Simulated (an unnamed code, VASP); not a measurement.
**MoSe2 in VASP and in the unnamed code**

INCAR

```
PREC     = Accurate       # precision mode
ENCUT    = 600            # plane-wave cutoff, eV
EDIFF    = 1E-6           # SCF threshold, eV
ISMEAR   = -1             # smearing method
SIGMA    = 0.05           # smearing width, eV
LREAL    = False          # projectors in reciprocal space
LASPH    = True           # aspherical terms in the spheres
NELM     = 100            # most SCF steps
ALGO     = Fast           # electronic algorithm
ISIF     = 3              # what is computed and relaxed
LWAVE    = False          # write WAVECAR
LCHARG   = False          # write CHGCAR
GGA      = PE             # functional
IBRION   = 2              # ionic algorithm
NSW      = 60             # ionic steps
EDIFFG   = -0.01          # ionic threshold
```

KPOINTS

```
regular mesh
0
Gamma
  7 7 7
```

File POSCAR:

```
MoSe2
1.0
    1.6600684646      0.9584409749      6.8597863850
   -1.6600684646      0.9584409749      6.8597863850
    0.0000000000     -1.9168819498      6.8597863850
Mo Se
1 2
Direct
    0.6667599600      0.6667599600      0.6667599600
    0.2530624500      0.2530624500      0.2530624500
    0.4138445900      0.4138445900      0.4138445900
```

Contents of input.yaml:

```yaml
crystal:
  lattice:
    - [1.6600684646, 0.9584409749, 6.859786385]
    - [-1.6600684646, 0.9584409749, 6.859786385]
    - [0.0, -1.9168819498, 6.859786385]
  atoms:
    - { symbol: Mo, position: [0.66675996, 0.66675996, 0.66675996] }
    - { symbol: Se, position: [0.25306245, 0.25306245, 0.25306245] }
    - { symbol: Se, position: [0.41384459, 0.41384459, 0.41384459] }
hamiltonian:
  xc: pbe
  pseudopotentials: { kind: paw }
kpoints:
  mp_grid: { grid: [7, 7, 7] }
scf:
  occupations: { method: fermi_dirac, width: 0.05 }
output:
  forces: true
  stress: true
  eigenvalues: true
relax:
  f_tol: 0.01
  max_steps: 40
  cell: { stress_tol: 0.05 }
```

Measurements of this composition are mostly on another form, of space group No. 194.

Alike in both runs: task relaxation of cell and atoms; functional PBE; k mesh 7 × 7 × 7; occupations fermi-dirac, width 0.05 eV; no spin polarisation.

|  | VASP | unnamed code |
| --- | --- | --- |
| version | VASP 6.6.1 | unnamed code |
| potentials or method | VASP PAW PBE potentials, release 64 (Mo_sv, Se) | unnamed-code PAW |
| plane-wave cutoff (eV) | 600 | 420 |
| valence electrons in the cell | 26 | 46 |

The unnamed code gave:

* gap on the k mesh at the Fermi level, each at its own relaxed structure (eV): 1.54
* relaxed volume (Å³/atom): 23.88
* relaxed cell length with the largest relative difference (Å): 7.743
* energy change over the relaxation (meV/atom): -4

Q: Which values does VASP return?

A: gap on the k mesh at the Fermi level, each at its own relaxed structure (eV): 1.52; relaxed volume (Å³/atom): 23.76; relaxed cell length with the largest relative difference (Å): 7.702; energy change over the relaxation (meV/atom): -4.

The two sets of potentials don't hold the same shells in valence.

Caveats: an odd mesh through Γ misses points on the zone boundary, where band edges often lie (VASP); odd divisions of the mesh miss points on the zone boundary, where band edges often lie, so the gap on the mesh can be too wide (unnamed code); the plane-wave basis is chosen anew once the cell has moved, so the energies of steps on either side of that aren't comparable (unnamed code). As with any semilocal functional, this PBE gap is likely too small.

Time and hardware:

|  | VASP | unnamed code |
| --- | --- | --- |
| wall time | not given | 35 s |
| run on | 1 core | 2 threads |
| processor | Intel Xeon 6975P-C (Granite Rapids) | Arm Neoverse V2 |
| launch command | `mpirun -np 1 vasp_std > vasp.out` | `dft run input.yaml --threads 2 --pin off --max-ram 5632MiB --backend cpu --events-out ev --progress --plain --runs-dir out` |

Each run was timed once on a host shared with other jobs, which can slow it. The unnamed code's time covers its whole relaxation, of 9 steps. The unnamed code was a development build. These times show the scale of the cost.
